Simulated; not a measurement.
In3Se (Pm-3m), a sublattice moved along a line

Level of theory: DFT PBE+D3(BJ), scalar-relativistic, plane waves, PAW. The runs took a 420 eV cutoff, a Γ-centred 10×10×10 mesh and Gaussian smearing (0.15 eV). No spin polarisation. Energies are free energies at this smearing, counted from the undisturbed cell; pressure is positive in compression.

The starting cell (relaxed at this level; it needn't be the usual structure):

```
CELL_PARAMETERS angstrom
4.70090 0.00000 0.00000
0.00000 4.70090 0.00000
0.00000 0.00000 4.70090
ATOMIC_POSITIONS crystal
In 0.00000 0.50000 0.50000
In 0.50000 0.00000 0.50000
In 0.50000 0.50000 0.00000
Se 0.00000 0.00000 0.00000
```

Every Se atom is moved by x along the Cartesian unit vector (0.707, -0.707, 0.000); the cell and all other atoms stay fixed. The cell is metallic on the mesh throughout.

Over the sampled range (-0.5000 to 0.4375), is the undisturbed cell the lowest point?

Yes, every other sampled point lies higher.

The scan:

| x (Å) | ΔE (meV/cell) |
| --- | --- |
| -0.5000 | 63.0 |
| -0.2500 | 9.2 |
| 0.0000 | 0.0 |
| 0.1250 | 2.0 |
| 0.3125 | 16.1 |
| 0.3750 | 26.4 |
| 0.4375 | 41.5 |

Time and hardware: 7 of the runs behind this (PBE+D3(BJ) single point; inputs of 4 atoms) took 8.3 to 63 s of wall time each (median 47 s), on one thread of Arm Neoverse V2. The hosts were shared, so the times are rough. The program was a development build.
